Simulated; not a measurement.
Cell and atoms are relaxed with the symmetry kept. Start:

```
CELL_PARAMETERS angstrom
-2.26133 2.26133 5.31149
2.26133 -2.26133 5.31149
2.26133 2.26133 -5.31149
ATOMIC_POSITIONS crystal
Ba 0.00000 0.00000 0.00000
As 0.63082 0.63082 0.00000
As 0.36918 0.36918 0.00000
Pd 0.25000 0.75000 0.50000
Pd 0.75000 0.25000 0.50000
```

Method: DFT LDA, scalar-relativistic, plane waves, PAW.

Settings: cutoff 420 eV, Γ-centred mesh 12×12×12 on the computed 5-atom cell, Gaussian smearing of 0.10 eV; no spin polarisation.

What does it relax to?

The volume drops by 1.72 Å³/atom to 20.01 Å³/atom, and the energy falls by 38.7 meV/atom. Final structure:
```
Ba As Pd
1.0
    -2.20222    2.20222    5.15828
     2.20222   -2.20222    5.15828
     2.20222    2.20222   -5.15828
Ba As Pd
1 2 2
Cartesian
  0.0000 0.0000 0.0000
  0.0000 0.0000 6.4951
  0.0000 0.0000 3.8215
  2.2022 0.0000 2.5791
  0.0000 2.2022 2.5791
```

Cost: 1 run of about 4.8 core-minutes, on Arm Neoverse V2 (shared hosts).